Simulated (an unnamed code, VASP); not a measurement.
# One calculation of InAs, two programs

```
CELL_PARAMETERS angstrom
0.00000 3.09338 3.09338
3.09338 0.00000 3.09338
3.09338 3.09338 0.00000
ATOMIC_POSITIONS crystal
In 0.01730 0.00000 0.00000
As 0.72349 0.75000 0.75000
```

Change from the starting cell: mode 5 frozen in at -0.082 Å and mode 6 at -0.082 Å (largest displacements).

Alike in both runs: task single point; functional PBE; k mesh 12 × 12 × 12; occupations gaussian, width 0.15 eV; no spin polarisation.

```csv
,VASP,unnamed code
version,VASP 6.6.1,unnamed code
potentials or method,"VASP PAW PBE potentials, release 64 (In_d, As)","scalar-relativistic, plane waves, PAW"
plane-wave cutoff (eV),520,420
valence electrons in the cell,18,28
```

|  | VASP | unnamed code | unnamed code less VASP |
| --- | --- | --- | --- |
| gap on the k mesh at the Fermi level (eV) | none | none | - |
| pressure (GPa) | 0.7 | 0.7 | -0.04 |
| largest component of the traceless stress (GPa) | 2.44 | 2.43 | -0.013 |
| rms of the force components (eV/Å) | 0.780 | 0.777 | -0.0026 |

Atom by atom the forces differ by 0.003 eV/Å (rms over components). A gap of «none» marks a metal or a gap that the smearing closes. With one functional, cell and mesh, what is left measures potentials, basis and numerics. The two sets of potentials don't hold the same shells in valence.

Caveats: forces of over 1 eV/Å show positions far from the minimum, so gaps and moduli don't describe the material at rest.

Cost of the runs:

- unnamed code: 37 s of wall time on 1 thread of an Intel Xeon Platinum 8488C (Sapphire Rapids), started by `dft run input.yaml --threads 1 --pin off --max-ram 2048MiB --backend cpu --events-out ev --progress --plain --runs-dir out`.

Each run was timed once on a host shared with other jobs, which can slow it. A time includes anything else that the run computed. The unnamed code was a development build. These times show the scale of the cost.
